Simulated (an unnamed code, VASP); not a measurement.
One calculation of V4O, two programs

```
V O
1.0
     2.99718    0.00000    0.00000
     0.00000    2.99718    0.00000
     0.00000    0.00000   21.33338
V O
4 1
Direct
  0.50000 0.50000 0.18750
  0.00000 0.00000 0.25775
  0.50000 0.50000 0.32672
  0.00000 0.00000 0.39063
  0.37500 0.37500 0.45484
```

Alike in both runs: task single point; functional PBE; k mesh 9 × 9 × 1; occupations gaussian, width 0.1 eV; no spin polarisation.

|  | VASP | unnamed code |
| --- | --- | --- |
| version | VASP 6.6.1 | unnamed code |
| potentials or method | VASP PAW PBE potentials, release 64 (V_sv, O) | scalar-relativistic, plane waves, PAW |
| plane-wave cutoff (eV) | 520 | 420 |
| valence electrons in the cell | 58 | 58 |

|  | VASP | unnamed code | unnamed code less VASP |
| --- | --- | --- | --- |
| gap on the k mesh at the Fermi level (eV) | none | none | - |
| rms of the force components (eV/Å) | 1.856 | 1.863 | +0.0072 |
| work function, face that differs most (eV) | 3.76 | 3.92 | +0.162 |

Atom by atom the forces differ by 0.012 eV/Å (rms over components). A gap of «none» marks a metal or a gap that the smearing closes.

Caveats: the run has no spin polarisation; semilocal functionals often make such compounds metallic where correlation or magnetic order opens a gap, which also shifts bond lengths.

Cost of the runs:

- unnamed code: 11 s of wall time on 1 thread of an Intel Xeon Platinum 8375C (Ice Lake), started by `dft run input.yaml --threads 1 --pin off --max-ram 3072MiB --backend cpu --events-out ev --progress --plain --runs-dir out`.

Each run was timed once on a host shared with other jobs, which can slow it. A time includes anything else that the run computed. The unnamed code was a development build.
